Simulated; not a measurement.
**Fm-3m: 4 crystals compared**

All 4 crystals share space group Fm-3m (No. 225) and the same kinds of sites, 2 atoms in the primitive cell. They are database entries and needn't be the stable phases. The set is a selection: crystals with unstable modes on a coarse mesh or in a metal were left out. Cells are relaxed by PAW under the functional.

Quantity: harmonic phonons by finite displacements (negative means unstable), on a 2×2×2 q mesh. Level: PBEsol, all-electron LAPW, scalar-relativistic.

```json
{"crystal": "LaS", "cell (conventional)": "a = 5.805 Å", "k mesh": "12×12×12", "smearing (eV)": "0.05"}
{"crystal": "LaAs", "cell (conventional)": "a = 6.111 Å", "k mesh": "10×10×10", "smearing (eV)": "0.08"}
{"crystal": "LaSe", "cell (conventional)": "a = 6.022 Å", "k mesh": "10×10×10", "smearing (eV)": "0.10"}
{"crystal": "LaSb", "cell (conventional)": "a = 6.453 Å", "k mesh": "10×10×10", "smearing (eV)": "0.08"}
```

**Question.** Rank them by highest mode, lowest first.
A. LaSe
B. LaAs
C. LaSb
D. LaS

**Answer.** C (142 cm⁻¹), B (168 cm⁻¹), A (187 cm⁻¹), D (268 cm⁻¹).

All values:

| crystal | highest mode (cm⁻¹) | lowest at L (cm⁻¹) | lowest at X (cm⁻¹) | highest at Γ (cm⁻¹) |
| --- | --- | --- | --- | --- |
| LaS | 268 | 112 | 86.2 | 268 |
| LaAs | 168 | 99.4 | 77.7 | 130 |
| LaSe | 187 | 99.1 | 66.2 | 187 |
| LaSb | 142 | 97.1 | 58.3 | 127 |

Caveats: responses of metals move with mesh and smearing.

Run times: 4 of the runs behind this (PBEsol phonon) needed 8.5 to 37 min of wall time each, on one thread of various AMD EPYC, Arm Neoverse and Intel Xeon processors. Launch command: `dft run input.yaml --threads 1 --pin off --max-ram 3072MiB --backend cpu --events-out ev --progress --plain --runs-dir out`. The hosts were shared with other jobs. The program was a development build.
